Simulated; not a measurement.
SnO2: from supercell energies to defect levels (Co on the Sn site)

Method: DFT PBE, scalar-relativistic, plane waves, PAW. Settings: 420 eV cutoff, 2×2×2 k-mesh, shifted by half a step, Gaussian smearing of 0.01 eV, collinear spin.

Host crystal, relaxed:

```
Sn O
1.0
     4.82652    0.00000    0.00000
     0.00000    4.82837    0.00000
     0.00000    0.00000    3.23817
Sn O
2 4
Direct
  0.50000 0.50000 0.50000
  0.00000 0.00000 0.00000
  0.30650 0.30666 0.00000
  0.80650 0.19334 0.50000
  0.19350 0.80666 0.50000
  0.69350 0.69334 0.00000
```

The Co on the Sn site was set at (0.500, 0.500, 0.500) of the host cell, in a supercell of 48 sites (604 Å³), relaxed at fixed cell in each charge q. The host's Kohn–Sham gap is 0.68 eV and its static dielectric constant 13.0 (mean). For each charge: the supercell's free energy over the neutral one with q electrons exchanged at the valence band top, F(q) − F(0) + qE_v; the image-charge term; and the term that aligns the potential far from the defect with the host's.

```csv
q,F(q) − F(0) + qE_v (eV),image charge (eV),alignment (eV)
+1,0.108,0.191,-0.327
0,0.000,0.000,0.000
-1,0.815,0.191,0.168
```

Problem. Add the terms and find the levels between neighbouring charges, ε(q/q′) = [A(q′) − A(q)]/(q − q′), with and without the two corrections.

Solution. A(q): -0.029 eV for +1, 0.000 eV for 0, 1.174 eV for -1.
```tsv
level	corrected (eV over E_v)	uncorrected (eV)
(+1/0)	0.03	-0.11
(0/-1)	1.17	0.82
```

As a check, a point charge in a simple cubic cell of this volume has q²αe²/(2εL) = 0.186 q² eV (e² = 14.40 eV Å, α = 2.837, L = 8.45 Å); the shape of the real cell and the anisotropy of ε can change it somewhat. The term grows as q², so it pushes donor levels down and acceptor levels up. The program doubts the alignment for q = -1, so levels beside it are uncertain by about that term.

Problem. Which of these charges is lowest with the Fermi level at the valence band top, at mid-gap and at the conduction band bottom?

Solution. The line A(q) + qE_F that lies lowest gives the charge: +1 at E_F = 0.00 eV, 0 at E_F = 0.34 eV, 0 at E_F = 0.68 eV. (0/-1) falls outside this Kohn–Sham gap, so the change of charge isn't reached within it; the real gap is usually wider and may hold a localised level, while a level that comes from a carrier in the host's bands only marks the band edge and moves with it. Charges beyond those computed could lie lower near the band edges.

Problem. The neutral defect forms at 3.42 eV with atoms taken from and returned to the elements. What are the formation energies at those three Fermi levels, and what share of sites would hold the defect at 1200 K with E_F at mid-gap, if the host still stood at that temperature?

Solution. E_f = E_f(0) + A(q) + qE_F = 3.39, 3.42, 3.42 eV. In the dilute limit the share is exp(−E_f/k_BT) = exp(−3.416/0.1034) = 4.5×10⁻¹⁵, leaving out degeneracy and vibrational entropy. Both elements stand at their elemental potentials, a limit that the host or competing compounds often put out of reach. The small cell and the narrow Kohn–Sham gap leave errors of tenths of an eV or more, which change the share by orders of magnitude.

Timing: 7 of the runs behind this (inputs of 2 to 48 atoms) needed 6.6 s to 6.5 min of wall time each (median 45 s), on 1 to 4 threads of Arm Neoverse V1 (where recorded). For example: PBE single point, 14 s on 4 threads; PBE relaxation (3 runs), 4.8 to 6.5 min each on 4 threads. Launch command of the longest: `dft run input.yaml --threads 4 --pin off --max-ram 6144MiB --backend cpu --events-out ev --progress --plain --runs-dir out`. Each time covers all that its run computed. Some machines were shared, and the program was a development build.
